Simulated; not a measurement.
**Gd: no result**

The cell (2 atoms) is Gd as a measured crystal structure (space group P6_3/mmc). Source: COD entry 9010991; it may be a high-temperature, high-pressure or metastable form.

Level of theory: DFT, LDA, PAW, plane waves, scalar-relativistic.

```yaml
crystal:
  lattice:
    - [3.63600071, 0.0, 0.0]
    - [-1.81800035, 3.14886898, 0.0]
    - [0.0, 0.0, 5.7826]
  atoms:
    - { symbol: Gd, position: [0.33333333, 0.66666667, 0.25] }
    - { symbol: Gd, position: [0.66666667, 0.33333333, 0.75] }
hamiltonian:
  xc: lda
  pseudopotentials: { kind: paw }
basis:
  ecutwfc: 420
kpoints:
  mp_grid: { grid: [9, 9, 5] }
scf:
  occupations: { method: fermi_dirac, width: 0.1 }
  lower_state_search: "off"
  algorithm: density_mixing
  max_iter: 60
  mixing: { algorithm: anderson, ndim: 1, beta: 0.9, preconditioner: none }
output:
  forces: true
  stress: true
```

The starting density is a sum of atomic densities corrected by a trained network, so it is already close to self-consistency.

Spin is off, though the compound may be magnetic.

Command:
```sh
dft run input.yaml --threads 2 --pin off --max-ram 5120MiB --backend cpu --events-out ev --progress --plain --runs-dir out
```

Wall time and machine: 61 s on 2 threads of Arm Neoverse V1, with other jobs on the host, peak memory 0.34 GiB.

```
SCF iter   1: F=—  HF=-18240.570119 eV  |F-HF|=—  |Δ(HF+E_count)|=         —  Δρ=3.16e-2  dr2=5.44e-1  ethr=1.77e-3  ⟨swp⟩=5.1  Hψ=4307  notcnv=0
SCF iter   2: F=—  HF=-18250.433102 eV  |F-HF|=—  |Δ(HF+E_count)|=    9.86e0  Δρ=5.51e-1  dr2=1.74e2  ethr=1.51e-3  ⟨swp⟩=5.5  Hψ=10328  notcnv=0  defer=128
automatic band count: the SCF goes on with 42 bands, as 30 were too few: the levels above may hold too much charge
SCF iter   3: F=—  HF=-18899.185255 eV  |F-HF|=—  |Δ(HF+E_count)|=    6.49e2  Δρ=1.69e0  dr2=1.30e3  ethr=1.51e-3  ⟨swp⟩=5.6  Hψ=6612  notcnv=0  defer=229
SCF iter   4: F=—  HF=-21020.814838 eV  |F-HF|=—  |Δ(HF+E_count)|=    2.12e3  Δρ=2.48e0  dr2=3.78e3  ethr=1.51e-3  ⟨swp⟩=17.9  Hψ=16230  notcnv=1  defer=488
SCF iter   5: F=—  HF=-21498.286540 eV  |F-HF|=—  |Δ(HF+E_count)|=    4.77e2  Δρ=2.60e0  dr2=3.89e3  ethr=1.51e-3  ⟨swp⟩=15.2  Hψ=17460  notcnv=0  defer=486
SCF iter   6: F=—  HF=-21578.846627 eV  |F-HF|=—  |Δ(HF+E_count)|=    8.06e1  Δρ=2.60e0  dr2=3.94e3  ethr=1.51e-3  ⟨swp⟩=17.3  Hψ=17956  notcnv=0  defer=503
SCF iter   7: F=—  HF=-21495.392904 eV  |F-HF|=—  |Δ(HF+E_count)|=    8.35e1  Δρ=2.59e0  dr2=3.93e3  ethr=1.51e-3  ⟨swp⟩=12.2  Hψ=15447  notcnv=0  defer=478
SCF iter   8: F=—  HF=-21568.090855 eV  |F-HF|=—  |Δ(HF+E_count)|=    7.27e1  Δρ=2.59e0  dr2=3.93e3  ethr=1.51e-3  ⟨swp⟩=19.8  Hψ=18875  notcnv=0  defer=480
SCF iter   9: F=—  HF=-21493.105475 eV  |F-HF|=—  |Δ(HF+E_count)|=    7.50e1  Δρ=2.59e0  dr2=3.92e3  ethr=1.51e-3  ⟨swp⟩=10.9  Hψ=14895  notcnv=0  defer=472
[... 41 iterations left out ...]
SCF iter  51: F=—  HF=-21493.104167 eV  |F-HF|=—  |Δ(HF+E_count)|=    7.49e1  Δρ=2.59e0  dr2=3.92e3  ethr=1.51e-3  ⟨swp⟩=10.4  Hψ=14065  notcnv=0  defer=467
SCF iter  52: F=—  HF=-21568.046570 eV  |F-HF|=—  |Δ(HF+E_count)|=    7.49e1  Δρ=2.59e0  dr2=3.92e3  ethr=1.51e-3  ⟨swp⟩=16.5  Hψ=16554  notcnv=0  defer=504
SCF iter  53: F=—  HF=-21493.191399 eV  |F-HF|=—  |Δ(HF+E_count)|=    7.49e1  Δρ=2.59e0  dr2=3.92e3  ethr=1.51e-3  ⟨swp⟩=9.9  Hψ=14034  notcnv=0  defer=463
SCF iter  54: F=—  HF=-21568.045714 eV  |F-HF|=—  |Δ(HF+E_count)|=    7.49e1  Δρ=2.59e0  dr2=3.92e3  ethr=1.51e-3  ⟨swp⟩=16.8  Hψ=17064  notcnv=0  defer=484
SCF iter  55: F=—  HF=-21493.120094 eV  |F-HF|=—  |Δ(HF+E_count)|=    7.49e1  Δρ=2.59e0  dr2=3.92e3  ethr=1.51e-3  ⟨swp⟩=10.1  Hψ=14220  notcnv=0  defer=462
SCF iter  56: F=—  HF=-21568.037980 eV  |F-HF|=—  |Δ(HF+E_count)|=    7.49e1  Δρ=2.59e0  dr2=3.92e3  ethr=1.51e-3  ⟨swp⟩=16.8  Hψ=16477  notcnv=0  defer=488
SCF iter  57: F=—  HF=-21493.089765 eV  |F-HF|=—  |Δ(HF+E_count)|=    7.49e1  Δρ=2.59e0  dr2=3.92e3  ethr=1.51e-3  ⟨swp⟩=10.3  Hψ=14458  notcnv=0  defer=464
SCF iter  58: F=—  HF=-21568.042288 eV  |F-HF|=—  |Δ(HF+E_count)|=    7.50e1  Δρ=2.59e0  dr2=3.92e3  ethr=1.51e-3  ⟨swp⟩=27.4  Hψ=48140  notcnv=0
SCF iter  59: F=—  HF=-21492.883461 eV  |F-HF|=—  |Δ(HF+E_count)|=    7.52e1  Δρ=2.59e0  dr2=3.92e3  ethr=1.51e-3  ⟨swp⟩=1.5  Hψ=23701  notcnv=0
SCF iter  60: F=—  HF=-21568.050925 eV  |F-HF|=—  |Δ(HF+E_count)|=    7.52e1  Δρ=2.59e0  dr2=3.92e3  ethr=1.51e-3  ⟨swp⟩=27.6  Hψ=54902  notcnv=0
did not converge after 60 iterations: dr2 = 3.92e3 (threshold 1.00e-7), under the density mixer `anderson` [...]
```

Diagnose the failure and say what to change.

The run falls into a cycle of 2 steps and the residual stays around 4e+03 eV: the energy estimate swings by 75 eV, as each step overshoots and the next one undoes it. The setting at fault is “linear mixing, β 0.9, no preconditioner”: with the default settings (MSR1 mixing, preconditioner Kerker) the same cell converges in 10 iterations, with no gap on the k-mesh. The step is too long for the response of this metal; Kerker's filter doesn't cure it, so long-wavelength sloshing isn't the whole cause. Changes that cure it: mixing history raised to 8 (13 iterations); a switch to direct minimisation allowed after 20 iterations, with a limit of 60 (27 iterations). No help: β lowered to 0.225 (cycles, last residual 6e+02 eV); Kerker preconditioner added (cycles, last residual 2e+03 eV).
